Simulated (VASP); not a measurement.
# HBr (Fmmm) in VASP: further runs

One crystal, HBr, is run at these levels: r2SCAN, PBE; tasks: single point.

All numbers are computed with VASP 6.6.1; they aren't measurements. Logs are shortened: lines on timing, memory, paths and dates and some standing lists are left out, and cuts for length are marked.

## 1. Starting point

The structure is orthorhombic, space group Fmmm (No. 69). The conventional cell has a = 5.555 Å, b = 5.640 Å, c = 6.063 Å, α = 90.00°, β = 90.00°, γ = 90.00°. Br (site symmetry mmm) has 6 H at 2.78 to 3.03 Å as nearest neighbours. H (site symmetry mmm) is surrounded by 6 Br at 2.78 to 3.03 Å.

## 2. Single point, r2SCAN

INCAR reads:

```
  PREC = Low
  ENCUT = 900
  EDIFF = 1E-6
  ISMEAR = 0
  SIGMA = 0.05
  LREAL = F
  LASPH = T
  NELM = 100
  ALGO = Normal
  ISIF = 2
  LWAVE = F
  LCHARG = F
  METAGGA = R2SCAN
  LMIXTAU = T
  NBANDS = 11
  ADDGRID = F
```

KPOINTS reads:

```
regular mesh
0
Gamma
  7 7 7
```

POSCAR reads:

```
HBr
1.0
    0.0000000000      2.8200000000      3.0315000000
    2.7775000000      0.0000000000      3.0315000000
    2.7775000000      2.8200000000      0.0000000000
Br H
1 1
Direct
    0.5164780000      0.4925340000      0.5064700000
   -0.0340740000      0.0158880000      0.0072990000
```

Potentials or basis: VASP PAW PBE potentials, release 64 (Br, H_h).

Started as:

```console
$ cat potpaw_PBE.64/Br/POTCAR potpaw_PBE.64/H_h/POTCAR > POTCAR
$ mpirun -np 1 vasp_std > vasp.out
```

OUTCAR:

```text
PREC = Low
   ENCUT = 900
   EDIFF = 1E-6
   ISMEAR = 0
   LREAL = F
   LASPH = T
   NELM = 100
   ISIF = 2
   METAGGA = R2SCAN

 Found    172 irreducible k-points:

 Following reciprocal coordinates:
            Coordinates               Weight
  0.000000  0.000000  0.000000      1.000000
  0.142857 -0.000000 -0.000000      2.000000
 -0.142857 -0.142857 -0.142857      2.000000
 -0.000000  0.000000  0.142857      2.000000
  0.000000  0.142857  0.000000      2.000000
  0.285714 -0.000000  0.000000      2.000000
   k-points           NKPTS =    172   k-points in BZ     NKDIM =    172   number of bands    NBANDS=     11
   number of dos      NEDOS =    301   number of ions     NIONS =      2
   total plane-waves  NPLWV =  27000
   dimension x,y,z NGX =    30 NGY =   30 NGZ =   30
   dimension x,y,z NGXF=    32 NGYF=   32 NGZF=   30
   ions per type =               1   1
   NGX,Y,Z   is equivalent  to a cutoff of  12.05, 12.13, 12.60 a.u.
   NGXF,Y,Z  is equivalent  to a cutoff of  12.85, 12.94, 12.60 a.u.
 SYSTEM =  unknown system
   PREC   = low       normal or accurate (medium, high low for compatibility)
   ISTART =      0    job   : 0-new  1-cont  2-samecut
   ICHARG =      2    charge: 1-file 2-atom 10-const
   ISPIN  =      1    spin polarized calculation?
   LNONCOLLINEAR =      F non collinear calculations
   LSORBIT =      F    spin-orbit coupling
   LASPH  =      T    aspherical Exc in radial PAW
   ENCUT  =  900.0 eV  66.15 Ry    8.13 a.u.  10.13 10.06  9.68*2*pi/ulx,y,z
   NELM   =    100;   NELMIN=  2; NELMDL= -5     # of ELM steps
   EDIFF  = 0.1E-05   stopping-criterion for ELM
   LREAL  =      F    real-space projection
   EDIFFG = 0.1E-04   stopping-criterion for IOM
   NSW    =      0    number of steps for IOM
   IBRION =     -1    ionic relax: 0-MD 1-quasi-New 2-CG
   NFREE  =      0    steps in history (QN), initial steepest desc. (CG)
   ISIF   =      2    stress and relaxation
   ISYM   =      2    0-nonsym 1-usesym 2-fastsym
   POTIM  = 0.5000    time-step for ionic-motion
   TEBEG  =    0.0;   TEEND  =   0.0 temperature during run
   PSTRESS=    0.0 pullay stress
   NELECT =       8.0000    total number of electrons
   NUPDOWN=      -1.0000    fix difference up-down
   EMIN   =  10.00;   EMAX   =-10.00  energy-range for DOS
   EFERMI =   0.00;   METHOD = LEGACY
   ISMEAR =     0;   SIGMA  =   0.05  broadening in eV -4-tet -1-fermi 0-gaus
   EFERMI_NEDOS =   21; number of points for ismear=-14 and -15
   IALGO  =     38    algorithm
   IMIX   =      4    mixing-type and parameters
     AMIX     =   0.40;   BMIX     =  1.00
     AMIX_MAG =   1.60;   BMIX_MAG =  1.00
  volume/ion in A,a.u.               =      23.74       160.23
  Fermi-wavevector in a.u.,A,eV,Ry     =   0.904152  1.708599 11.122628  0.817490
  Thomas-Fermi vector in A             =   2.027564
   LORBIT       =      0    0 simple, 1 ext, 2 COOP (PROOUT), +10 PAW based schemes
   METAGGA = R2SCAN    functional components
   LHFCALC =     F    Hartree Fock is set to
   AEXX    =    0.0000 exact exchange contribution
   IVDW    =     0    specifies the selected vdW correction
   LEPSILON=     F    determine dielectric tensor
   LRPA    =     F    only Hartree local field effects (RPA)
 non-spin polarized calculation
 Gauss-broadening in eV      SIGMA  =   0.05
  energy-cutoff  :      900.00
  volume of cell :       47.49
 maximum number of plane-waves:      2948
   NGX = 21   NGY = 21   NGZ = 19

 number of electron       7.9999973 magnetization

 Free energy of the ion-electron system (eV)
  ---------------------------------------------------
  ext. energy  EPLUGINS =         0.00000000
  ---------------------------------------------------
  free energy    TOTEN  =       -14.22912719 eV

  energy without entropy =      -14.22781686  energy(sigma->0) =      -14.22847202

 E-fermi :  -2.3162     XC(G=0):  -7.9418

 val. band max:       -2.3196716834   @ k =   0.4286   0.4286   0.0000
 cond. band min:      -2.3008783863   @ k =   0.0000   0.4286   0.4286
 fundamental gap:      0.0187932971
 Fermi energy:        -2.3161841698

 k-point     1 :       0.0000    0.0000    0.0000
  band No.  band energies     occupation
      1     -16.1147      2.00000
      2      -2.7984      2.00000
      3      -2.3676      1.85442
      4      -2.2715      0.20611
      5      -2.1786      0.00010
      6       8.3361      0.00000
      7       9.4418      0.00000
      8       9.9669      0.00000
      9      10.0372      0.00000
     10      11.9600      0.00000
     11      12.7370      0.00000

 k-point     2 :       0.1429   -0.0000   -0.0000
  band No.  band energies     occupation
      1     -16.0515      2.00000
      2      -3.7647      2.00000
      3      -2.3850      1.94846
      4      -2.3508      1.67239
      5      -1.3321      0.00000
      6       7.7874      0.00000
      7       9.3156      0.00000
      8       9.6970      0.00000
      9      10.1649      0.00000
     10      11.1930      0.00000
     11      11.5817      0.00000

 k-point     3 :      -0.1429   -0.1429   -0.1429
  band No.  band energies     occupation
      1     -16.0510      2.00000
      2      -3.7779      2.00000
      3      -2.3927      1.96946
      4      -2.3488      1.64359
      5      -1.3088      0.00000
      6       7.7497      0.00000
      7       9.3584      0.00000
      8       9.6839      0.00000
      9      10.1851      0.00000
     10      11.1655      0.00000
     11      11.6447      0.00000

 k-point     4 :      -0.0000    0.0000    0.1429
  band No.  band energies     occupation
      1     -16.0509      2.00000
      2      -3.7820      2.00000
      3      -2.3926      1.96924
      4      -2.3488      1.64413
      5      -1.3035      0.00000
      6       7.7377      0.00000
      7       9.3565      0.00000
      8       9.7012      0.00000
      9      10.1960      0.00000
     10      11.1862      0.00000
     11      11.6209      0.00000

 k-point     5 :       0.0000    0.1429    0.0000
  band No.  band energies     occupation
      1     -16.0511      2.00000
      2      -3.7777      2.00000
      3      -2.3853      1.94938
      4      -2.3502      1.66381
      5      -1.3156      0.00000
      6       7.7492      0.00000
      7       9.3164      0.00000
      8       9.7537      0.00000
      9      10.1860      0.00000
     10      11.2186      0.00000
     11      11.5549      0.00000

 k-point     6 :       0.2857   -0.0000    0.0000
  band No.  band energies     occupation
      1     -15.9031      2.00000
      2      -4.8314      2.00000
      3      -2.4957      2.00000
      4      -2.4248      1.99788
      5      -0.5655      0.00000
      6       6.4354      0.00000
      7       8.8335      0.00000
      8       9.4830      0.00000
      9      10.1625      0.00000
     10      12.0685      0.00000
     11      12.1611      0.00000

 [... further k-points ...]

------------------------ aborting loop because EDIFF is reached ----------------------------------------

  FORCE on cell =-STRESS in cart. coord.  units (eV):
  Direction    XX          YY          ZZ          XY          YZ          ZX
  --------------------------------------------------------------------------------------
  -------------------------------------------------------------------------------------
  Total       -2.9800522     -2.8523872     -1.3452952     -0.0587819      0.0625527     -0.0316354
  in kB     -100.5411168    -96.2339518    -45.3876233     -1.9831863      2.1104047     -1.0673174
  external PRESSURE =     -80.7208973 kB  Pullay stress =       0.0000000 kB

 VOLUME and BASIS-vectors are now :
 -----------------------------------------------------------------------------
  energy-cutoff  :      900.00
  volume of cell :       47.49
      direct lattice vectors                 reciprocal lattice vectors
     0.000000000  2.820000000  3.031500000    -0.180018002  0.177304965  0.164934851
     2.777500000  0.000000000  3.031500000     0.180018002 -0.177304965  0.164934851
     2.777500000  2.820000000  0.000000000     0.180018002  0.177304965 -0.164934851

 POSITION                                       TOTAL-FORCE (eV/Angst)
 -----------------------------------------------------------------------------------
      2.77473      2.88471      3.05882        -0.332998      0.611309      0.130759
      0.06440      2.74449      2.97637         0.332998     -0.611309     -0.130759
 -----------------------------------------------------------------------------------
    total drift:                                0.000073     -0.000864     -0.000921

  FREE ENERGIE OF THE ION-ELECTRON SYSTEM (eV)
  ---------------------------------------------------
  free  energy   TOTEN  =       -14.2291271912 eV

  energy  without entropy=      -14.2278168574  energy(sigma->0) =      -14.22847202
```

Run time: 4.2 min. Hardware: 1 thread of Intel Xeon Platinum 8488C (Sapphire Rapids), shared host; peak memory 0.28 GiB.

These settings aren't checked as converged: the numbers below hold their error.

Results:

| Quantity | Value |
| --- | --- |
| Free energy | -14.2291 eV |
| Pressure | -8.1 GPa |
| Largest force | 0.708 eV/Å |
| Band gap on the k mesh | none (metal or under the smearing width) |

Caveat: the PAW data sets were made with another functional, which shifts forces and pressure a little.

## 3. Single point, r2SCAN

INCAR: that of step 2 with these lines changed.

```diff
@@ -1,2 +1,2 @@
-  PREC = Low
+  PREC = Normal
   ENCUT = 900
```

KPOINTS is that of step 2.

POSCAR reads:

```
HBr
1.0
    0.0000000000      2.8200000000      3.0315000000
    2.7775000000      0.0000000000      3.0315000000
    2.7775000000      2.8200000000      0.0000000000
Br H
1 1
Direct
    0.5000000000      0.5000000000      0.5000000000
    0.0000000000      0.0000000000      0.0000000000
```

Potentials or basis: VASP PAW PBE potentials, release 64 (Br, H_h).

Started as:

```console
$ cat potpaw_PBE.64/Br/POTCAR potpaw_PBE.64/H_h/POTCAR > POTCAR
$ mpirun -np 1 vasp_std > vasp.out
```

Wall time 86 s (1 thread of Intel Xeon Platinum 8488C (Sapphire Rapids), shared host); peak memory 0.22 GiB.

These settings aren't checked as converged: the numbers below hold their error.

Results:

| Quantity | Value |
| --- | --- |
| Free energy | -14.1697 eV |
| Pressure | -8.0 GPa |
| Band gap on the k mesh | none (metal or under the smearing width) |

Caveat: the PAW data sets were made with another functional, which shifts forces and pressure a little.

## 4. Single point, PBE

INCAR reads:

```
SYSTEM = HBr
PREC     = Accurate       ! precision mode
ENCUT    = 350            ! plane-wave cutoff, eV
EDIFF    = 1E-7           ! SCF threshold, eV
ISMEAR   = 0              ! smearing method
SIGMA    = 0.02           ! smearing width, eV
LREAL    = .False.        ! projectors in reciprocal space
LASPH    = .True.         ! aspherical terms in the spheres
NELM     = 100            ! most SCF steps
ALGO     = Normal         ! electronic algorithm
ISIF     = 2              ! what is computed and relaxed
LWAVE    = .False.        ! write WAVECAR
LCHARG   = .False.        ! write CHGCAR
GGA      = PE             ! functional
NBANDS   = 11             ! bands
```

KPOINTS reads:

```
Automatic mesh
0
Gamma
  4 4 4
  0 0 0
```

POSCAR is that of step 3.

Potentials or basis: VASP PAW PBE potentials, release 64 (Br_GW, H_GW).

Started as:

```console
$ cat potpaw_PBE.64/Br_GW/POTCAR potpaw_PBE.64/H_GW/POTCAR > POTCAR
$ mpirun -np 1 vasp_std > vasp.out
```

Wall time 5.1 s (1 thread of AMD EPYC 9R45 (Zen 5), shared host); peak memory 0.11 GiB.

The run converged. Its results:

| Quantity | Value |
| --- | --- |
| Free energy | -2.6568 eV |
| Pressure | -7.4 GPa |
| Band gap on the k mesh | none (metal or under the smearing width) |

Stress tensor (GPa, compression positive):
```
-9.53  0.00  0.00
 0.00 -8.28  0.00
 0.00  0.00 -4.41
```

Levels at points of the mesh, in eV from the Fermi level:
```tsv
k point	band 2	band 3	band 4	band 5	band 6	band 7
(0.00, 0.00, 0.00)	-0.37	0.02	0.05	0.14	10.01	11.11
(0.50, 0.00, 0.00)	-3.06	-0.21	-0.06	2.14	7.19	9.90
(0.50, 0.50, 0.00)	-1.77	-0.56	-0.49	-0.36	8.69	11.47
(0.50, 0.00, 0.50)	-1.82	-0.88	-0.47	-0.44	8.47	12.20
(0.00, 0.50, 0.50)	-1.82	-0.88	-0.54	-0.45	8.41	12.37
```

Caveat: the k mesh is coarse (spacing up to 0.47 Å⁻¹), so the values aren't converged; the cutoff is under 1.25 times the usual one of these potentials, so pressure, stress and relaxed cells hold a basis-set (Pulay) error.
